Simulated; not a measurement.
**MgSe: energy along a strain**

MgSe, Fm-3m, a = 5.451 Å (as given, not relaxed at this level: 0.8 GPa). The program: r2SCAN, PAW, 500 eV, Γ-centred 8×8×8 mesh on 2 atoms, Gaussian smearing 0.05 eV; no spin polarisation. Cell vectors (Å): 0.000 2.725 2.725; 2.725 0.000 2.725; 2.725 2.725 0.000. The cell is strained by x per cent times the pattern (0 0 0 0 0 1) in the order xx yy zz yz xz xy (engineering shears), with fractional coordinates held. y is the free energy over the start, V0 = 20.246 Å³/atom. Symmetry makes y even in x. Points with a strain past 8.5 % were computed too (2) and aren't used here.

| x (%) | y (meV/atom) |
| --- | --- |
| -5.00 | 7.85 |
| 0.00 | 0.00 |
| 1.25 | 0.49 |
| 2.50 | 1.96 |
| 3.75 | 4.41 |
| 6.25 | 12.29 |
| 7.50 | ? |

Question: Fit y = c2 x² + c4 x⁴ to the other rows, get the stiffness along the pattern, and predict the missing energy.

Answer: Least squares on the rows shown. y = 0.31304 x² + 4.0261×10⁻⁵ x⁴. The clamped-ion stiffness p·C·p = 2 × 3.130 eV × 160.2 / 20.246 Å³ = 50 GPa, which is C66 in these axes (C44 of the cubic crystal) (second derivative at the start, which stands under stress). At x = 7.50 the fit asked for gives 17.74 meV/atom. The run gave 17.74 meV/atom, the same to the digits shown.

Time and hardware: 8 of the runs behind this (r2SCAN single point; inputs of 2 atoms) needed 4.3 to 8.7 s of wall time each (median 6.6 s), on one thread of Arm Neoverse V1 or Arm Neoverse V2. Launch command: `dft run input.yaml --threads 1 --pin off --max-ram 2560MiB --backend cpu --events-out ev --progress --plain --runs-dir out`. The hosts were shared, and the program was a development build.
